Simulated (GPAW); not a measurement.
# CdS (Greenockite) (P6_3mc) in GPAW: relaxation of cell and atoms with TPSS+D4

Aim: the relaxation of cell and atoms of CdS (Greenockite) with TPSS+D4.

All numbers are computed with GPAW 26.7.0; they aren't measurements. Logs are shortened: lines on timing, memory, paths and dates and some standing lists are left out, and cuts for length are marked. The log counts tension as positive stress, the text compression.

**1. The structure**

Symmetry: P6_3mc, No. 186, hexagonal system. The conventional cell has a = 4.150 Å, b = 4.150 Å, c = 6.737 Å, α = 90.00°, β = 90.00°, γ = 120.00°. Around Cd (site symmetry 3m) lie 4 S at 2.53 to 2.54 Å. S (site symmetry 3m) is surrounded by 4 Cd at 2.53 to 2.54 Å.

**2. Relaxation of cell and atoms, TPSS+D4**

run.py reads:

```python
from ase.calculators.mixing import SumCalculator
from ase.filters import FrechetCellFilter
from ase.io import read, write
from ase.optimize import BFGS
from dftd4.ase import DFTD4
from gpaw import GPAW, PW

atoms = read('CdS.xyz')

calc = GPAW(mode=PW(600),
            xc='MGGA_X_TPSS+MGGA_C_TPSS',
            kpts={'size': (5, 5, 3), 'gamma': True},
            occupations={'name': 'fermi-dirac', 'width': 0.05},
            nbands=31,
            convergence={'density': 1e-05, 'energy': 1e-05},
            eigensolver='davidson',
            maxiter=150,
            txt='gpaw.txt')
atoms.calc = SumCalculator([calc, DFTD4(method='tpss')])
opt = BFGS(FrechetCellFilter(atoms), trajectory='relax.traj', logfile='-')
done = opt.run(fmax=0.02, steps=40)
calc.write('gs.gpw')
write('result.traj', atoms)
print('Converged:', done)
print('Cell:', atoms.cell.cellpar().round(4))
print('Volume:', round(atoms.get_volume(), 4))
print(atoms.get_scaled_positions().round(5))
```

CdS.xyz reads:

```xyz
4
Lattice="4.1500000000 0.0000000000 0.0000000000 -2.0750000000 3.5940054257 0.0000000000 0.0000000000 0.0000000000 6.7370000000" Properties=species:S:1:pos:R:3 pbc="T T T"
Cd     2.0750000002      1.1980018084      3.3685000000
Cd    -0.0000000002      2.3960036173      0.0000000000
S      2.0750000002      1.1980018084      5.8948750000
S     -0.0000000002      2.3960036173      2.5263750000
```

Potentials or basis: GPAW PAW data sets (gpaw-data 1.2.1), pw.

Run with:

```bash
> OMP_NUM_THREADS=1 python run.py
```

gpaw.txt:

```text
__  _  _
 | _ |_)|_||  |
 |__||  | ||/\| - 26.7.0

Input parameters:
  mode=PW(ecut=600.0),
  convergence={'density': 1e-05, 'energy': 1e-05},
  eigensolver=Davidson(niter=2),
  kpts=MonkhorstPack(size=(5, 5, 3), gamma=True),
  maxiter=150,
  nbands=31,
  occupations=Occupations(name='fermi-dirac', width=0.05),
  xc=XC(name='MGGA_X_TPSS+MGGA_C_TPSS')

Diagonalizing LCAO Hamiltonian
Converting LCAO to pw mode

            S

            Cd
        S

        Cd

Atoms  # Å, Bohr magnetons
|   | symbol |         x |        y |        z |    initial magnetic moments |
|---|--------|-----------|----------|----------|-----------------------------|
| 0 |     Cd |  2.075000 | 1.198002 | 3.368500 | ( 0.0000,  0.0000,  0.0000) |
| 1 |     Cd | -0.000000 | 2.396004 | 0.000000 | ( 0.0000,  0.0000,  0.0000) |
| 2 |      S |  2.075000 | 1.198002 | 5.894875 | ( 0.0000,  0.0000,  0.0000) |
| 3 |      S | -0.000000 | 2.396004 | 2.526375 | ( 0.0000,  0.0000,  0.0000) |

Unit cell  # Å
| periodic |         x |        y |        z |  lengths |     angles |
|----------|-----------|----------|----------|----------|------------|
|      yes |  4.150000 | 0.000000 | 0.000000 | 4.150000 |  90.000000 |
|      yes | -2.075000 | 3.594005 | 0.000000 | 4.150000 |  90.000000 |
|      yes |  0.000000 | 0.000000 | 6.737000 | 6.737000 | 120.000000 |

Number of symmetries: 6
Symmetry operations  # r_c * U_cc + t_c -> r_c
|   | kind |            matrix            |
|---|------|------------------------------|
| 0 |  σ   |  1, 1, 0,  0,-1, 0,  0, 0, 1 |
| 1 |  E   |  1, 0, 0,  0, 1, 0,  0, 0, 1 |
| 2 |  C3  |  0, 1, 0, -1,-1, 0,  0, 0, 1 |
| 3 |  σ   |  0,-1, 0, -1, 0, 0,  0, 0, 1 |
| 4 |  σ   | -1, 0, 0,  1, 1, 0,  0, 0, 1 |
| 5 |  C3  | -1,-1, 0,  1, 0, 0,  0, 0, 1 |

BZ-sampling:
  Number of BZ points: 75
  Number of IBZ points: 12
[... 119 lines left out ...]
xc functional:
  name: MGGA_X_TPSS+MGGA_C_TPSS with 2 nearest neighbor stencil

convergence criteria:
- Maximum integral of absolute [dens]ity change: 1e-05 electrons / valence electron
- Maximum [total energy] change in last 3 cyles: 1e-05 eV / valence electron
- Maximum integral of absolute [eigenst]ate change: 4e-08 eV^2 / valence electron
maximum number of iterations: 150

SCF iterations
|iter     | |      energy | eigst |  dens |
|---------|-|-------------|-------|-------|
|iter:   1| |   94.836978 | +1.66 |       |
|iter:   2| |  -33.764366 | +0.90 | -0.70 |
|iter:   3| |  -36.330548 | -0.66 | -1.09 |
|iter:   4| |  -35.315529 | -1.90 | -1.08 |
|iter:   5| |  -34.966271 | -1.62 | -1.28 |
|iter:   6| |  -35.291663 | -1.72 | -1.52 |
|iter:   7| |  -35.272919 | -3.25 | -1.47 |
|iter:   8| |  -35.042703 | -2.49 | -1.48 |
|iter:   9| |  -35.035396 | -3.40 | -1.71 |
|iter:  10| |  -35.023033 | -4.07 | -1.80 |
|iter:  11| |  -35.016447 | -4.49 | -1.88 |
|iter:  12| |  -34.990143 | -3.08 | -1.94 |
|iter:  13| |  -34.991901 | -3.97 | -2.42 |
|iter:  14| |  -34.992062 | -5.21 | -3.26 |
|iter:  15| |  -34.992131c| -5.45 | -3.57 |
|iter:  16| |  -34.992131c| -6.93 | -4.17 |
|iter:  17| |  -34.992132c| -7.28 | -4.69 |
|iter:  18| |  -34.992132c| -8.44c| -5.10c|

Converged in 18 steps
Energy contributions relative to reference atoms: (reference = -326061.476468)
[... 67 lines left out ...]
        Cd

Atoms  # Å, Bohr magnetons
|   | symbol |         x |        y |         z |    initial magnetic moments |
|---|--------|-----------|----------|-----------|-----------------------------|
| 0 |     Cd |  2.073300 | 1.197020 |  3.365649 | ( 0.0000,  0.0000,  0.0000) |
| 1 |     Cd | -0.000000 | 2.394041 | -0.001000 | ( 0.0000,  0.0000,  0.0000) |
| 2 |      S |  2.073300 | 1.197020 |  5.892657 | ( 0.0000,  0.0000,  0.0000) |
| 3 |      S | -0.000000 | 2.394041 |  2.525985 | ( 0.0000,  0.0000,  0.0000) |

Unit cell  # Å
| periodic |         x |         y |        z |  lengths |     angles |
|----------|-----------|-----------|----------|----------|------------|
|      yes |  4.146600 | -0.000000 | 0.000000 | 4.146600 |  90.000000 |
|      yes | -2.073300 |  3.591061 | 0.000000 | 4.146600 |  90.000000 |
|      yes |  0.000000 |  0.000000 | 6.733314 | 6.733314 | 120.000000 |

Number of symmetries: 6
Symmetry operations  # r_c * U_cc + t_c -> r_c
|   | kind |            matrix            |
|---|------|------------------------------|
| 0 |  σ   |  1, 1, 0,  0,-1, 0,  0, 0, 1 |
| 1 |  E   |  1, 0, 0,  0, 1, 0,  0, 0, 1 |
| 2 |  C3  |  0, 1, 0, -1,-1, 0,  0, 0, 1 |
| 3 |  σ   |  0,-1, 0, -1, 0, 0,  0, 0, 1 |
| 4 |  σ   | -1, 0, 0,  1, 1, 0,  0, 0, 1 |
| 5 |  C3  | -1,-1, 0,  1, 0, 0,  0, 0, 1 |

BZ-sampling:
  Number of BZ points: 75
  Number of IBZ points: 12
[... 128 lines left out ...]
SCF iterations
|iter     | |      energy | eigst |  dens |
|---------|-|-------------|-------|-------|
|iter:   1| | -215.255059 |       |       |
|iter:   2| |  -34.671115 | +0.09 | -0.87 |
|iter:   3| |  -35.014306 | -1.17 | -2.01 |
|iter:   4| |  -35.001343 | -2.13 | -1.98 |
|iter:   5| |  -34.991026 | -2.89 | -2.13 |
|iter:   6| |  -34.990811 | -3.74 | -2.35 |
|iter:   7| |  -34.991189 | -4.47 | -2.41 |
|iter:   8| |  -34.990995 | -5.07 | -2.52 |
|iter:   9| |  -34.990923c| -5.87 | -2.62 |
|iter:  10| |  -34.990221 | -5.05 | -2.64 |
|iter:  11| |  -34.990485 | -5.99 | -2.83 |
|iter:  12| |  -34.990026 | -5.00 | -2.77 |
|iter:  13| |  -34.990014 | -5.74 | -3.21 |
|iter:  14| |  -34.990014c| -7.07 | -4.06 |
|iter:  15| |  -34.990014c| -7.78c| -4.51 |
|iter:  16| |  -34.990014c| -8.81c| -5.14c|

Converged in 16 steps
Energy contributions relative to reference atoms: (reference = -326061.476468)

Energy contributions:
  Kinetic:          38.501027
  Coulomb:         -34.635205
  Zero:              0.272446
  External:          0.000000
  Xc:              -39.128282
  Entropy:          -0.000000
  Spinorbit:         0.000000
  ----------------------------
  Free energy:     -34.990014
  Extrapolated:    -34.990014

dipole moment: (-0.000010, -0.000016, 25.173954)  # |e|*Ang
[... 31 lines left out ...]
Stress tensor  # eV/Ang^3
|         x |         y |         z |
|-----------|-----------|-----------|
| -0.010463 | -0.000000 | -0.000000 |
| -0.000000 | -0.010463 |  0.000000 |
| -0.000000 |  0.000000 | -0.012575 |

Forces  # eV/Ang
|        x |        y |        z |
|----------|----------|----------|
| -0.00000 |  0.00000 | -0.06189 |  # Cd   0
|  0.00000 | -0.00000 | -0.06208 |  # Cd   1
| -0.00000 |  0.00000 |  0.06184 |  # S    2
|  0.00000 | -0.00000 |  0.06213 |  # S    3

Diagonalizing LCAO Hamiltonian
Converting LCAO to pw mode

            S

            Cd
        S

        Cd

Atoms  # Å, Bohr magnetons
|   | symbol |         x |        y |         z |    initial magnetic moments |
|---|--------|-----------|----------|-----------|-----------------------------|
| 0 |     Cd |  2.059353 | 1.188968 |  3.342011 | ( 0.0000,  0.0000,  0.0000) |
| 1 |     Cd | -0.000000 | 2.377936 | -0.008646 | ( 0.0000,  0.0000,  0.0000) |
| 2 |      S |  2.059353 | 1.188968 |  5.872244 | ( 0.0000,  0.0000,  0.0000) |
| 3 |      S | -0.000000 | 2.377936 |  2.521625 | ( 0.0000,  0.0000,  0.0000) |

Unit cell  # Å
| periodic |         x |         y |         z |  lengths |     angles |
|----------|-----------|-----------|-----------|----------|------------|
|      yes |  4.118707 | -0.000000 |  0.000000 | 4.118707 |  90.000000 |
|      yes | -2.059353 |  3.566905 | -0.000000 | 4.118707 |  90.000000 |
|      yes |  0.000000 | -0.000000 |  6.701282 | 6.701282 | 120.000000 |
[... 130 lines left out ...]
xc functional:
  name: MGGA_X_TPSS+MGGA_C_TPSS with 2 nearest neighbor stencil

convergence criteria:
- Maximum integral of absolute [dens]ity change: 1e-05 electrons / valence electron
- Maximum [total energy] change in last 3 cyles: 1e-05 eV / valence electron
- Maximum integral of absolute [eigenst]ate change: 4e-08 eV^2 / valence electron
maximum number of iterations: 150

SCF iterations
|iter     | |      energy | eigst |  dens |
|---------|-|-------------|-------|-------|
|iter:   1| |   97.393377 | +1.66 |       |
|iter:   2| |  -33.756773 | +0.90 | -0.70 |
|iter:   3| |  -36.301550 | -0.65 | -1.09 |
|iter:   4| |  -35.298367 | -1.92 | -1.08 |
|iter:   5| |  -34.937625 | -1.61 | -1.28 |
|iter:   6| |  -35.272526 | -1.70 | -1.52 |
|iter:   7| |  -35.254816 | -3.23 | -1.47 |
|iter:   8| |  -35.017517 | -2.48 | -1.48 |
|iter:   9| |  -35.008395 | -3.38 | -1.70 |
|iter:  10| |  -34.994353 | -3.99 | -1.79 |
|iter:  11| |  -34.988751 | -4.55 | -1.88 |
|iter:  12| |  -34.960655 | -3.04 | -1.93 |
|iter:  13| |  -34.962549 | -3.96 | -2.43 |
|iter:  14| |  -34.962715 | -5.21 | -3.26 |
|iter:  15| |  -34.962790c| -5.43 | -3.56 |
|iter:  16| |  -34.962790c| -6.92 | -4.17 |
|iter:  17| |  -34.962791c| -7.23 | -4.68 |
|iter:  18| |  -34.962791c| -8.33c| -5.18c|

Converged in 18 steps
Energy contributions relative to reference atoms: (reference = -326061.476468)
[... 466 lines left out ...]
SCF iterations
|iter     | |      energy | eigst |  dens |
|---------|-|-------------|-------|-------|
|iter:   1| | -215.665861 |       |       |
|iter:   2| |  -34.647569 | +0.09 | -0.87 |
|iter:   3| |  -34.990258 | -1.18 | -1.98 |
|iter:   4| |  -34.969231 | -2.13 | -1.97 |
|iter:   5| |  -34.962768 | -2.90 | -2.18 |
|iter:   6| |  -34.962769 | -3.77 | -2.38 |
|iter:   7| |  -34.962023 | -4.20 | -2.43 |
|iter:   8| |  -34.962272 | -4.75 | -2.57 |
|iter:   9| |  -34.962435 | -5.15 | -2.77 |
|iter:  10| |  -34.962415c| -6.59 | -2.92 |
|iter:  11| |  -34.962185c| -5.27 | -2.94 |
|iter:  12| |  -34.962184c| -6.04 | -3.32 |
|iter:  13| |  -34.962184c| -7.16 | -4.22 |
|iter:  14| |  -34.962184c| -8.10c| -4.66 |
|iter:  15| |  -34.962184c| -8.92c| -5.14c|

Converged in 15 steps
Energy contributions relative to reference atoms: (reference = -326061.476468)

Energy contributions:
  Kinetic:          40.926092
  Coulomb:         -36.559704
  Zero:              0.270783
  External:          0.000000
  Xc:              -39.599355
  Entropy:          -0.000000
  Spinorbit:         0.000000
  ----------------------------
  Free energy:     -34.962184
  Extrapolated:    -34.962184

dipole moment: (-0.000009, -0.000016, 25.020768)  # |e|*Ang
[... 31 lines left out ...]
Stress tensor  # eV/Ang^3
|         x |         y |         z |
|-----------|-----------|-----------|
| -0.019154 |  0.000000 | -0.000000 |
|  0.000000 | -0.019153 |  0.000000 |
| -0.000000 |  0.000000 | -0.018243 |

Forces  # eV/Ang
|        x |        y |        z |
|----------|----------|----------|
| -0.00000 |  0.00000 | -0.00498 |  # Cd   0
|  0.00000 | -0.00000 | -0.00483 |  # Cd   1
| -0.00000 |  0.00000 |  0.00474 |  # S    2
|  0.00000 | -0.00000 |  0.00451 |  # S    3

# Writing to gs.gpw (mode='')
```

Run time: 6 min. Hardware: 1 thread of AMD EPYC 9R14 (Zen 4), shared host; peak memory 0.84 GiB.

Results:

```yaml
Free_energy: -36.6611 eV
Relaxed_volume: 24.60 Å³/atom
Relaxed_cell: a = 4.120 Å, b = 4.120 Å, c = 6.695 Å, α = 90.00°, β = 90.00°, γ = 120.00°
Space_group_after_relaxing_to_0.05_Å: P6_3mc (No. 186)
Energy_gained_by_relaxing: 2.3 meV/atom
Ionic_steps: 5
Pressure_after_relaxing: -0.1 GPa
Band_gap_on_the_k_mesh: 1.42 eV, direct
Dispersion_energy_per_atom: -0.425 eV
```

Stress tensor (GPa, compression positive):
```
-0.02  0.00  0.00
 0.00 -0.02  0.00
 0.00  0.00 -0.12
```

Step by step:
```csv
step,energy change (eV),largest force (eV/Å),pressure (GPa),volume (Å³)
1,0.0000,0.0706,-1.30,100.48
2,-0.0019,0.0583,-1.18,100.26
3,-0.0089,0.0362,-0.08,98.45
4,-0.0090,0.0269,-0.10,98.48
5,-0.0092,0.0010,-0.06,98.40
```

Final structure:
```
CELL_PARAMETERS angstrom
4.11979 0.00000 0.00000
-2.05989 3.56784 0.00000
0.00000 0.00000 6.69451
ATOMIC_POSITIONS crystal
Cd 0.66667 0.33333 0.49909
Cd 0.33333 0.66667 0.99909
S 0.66667 0.33333 0.87591
S 0.33333 0.66667 0.37591
```

Caveat: the real-space grid changes only in steps as the cell moves; the PAW data sets were made with another functional, which shifts forces and pressure a little.

**3. The reference run**

An earlier run on the cell as given: functional PBEsol; potentials or basis PAW data sets generated in the run's folder for this functional; cutoff 600 eV; basis pw; k mesh 7 × 7 × 4; occupations fermi-dirac, width 0.05 eV; no spin polarisation.

* Pressure: -1.2 GPa
* Largest force: 0.065 eV/Å
* Band gap on the k mesh: 1.04 eV, direct
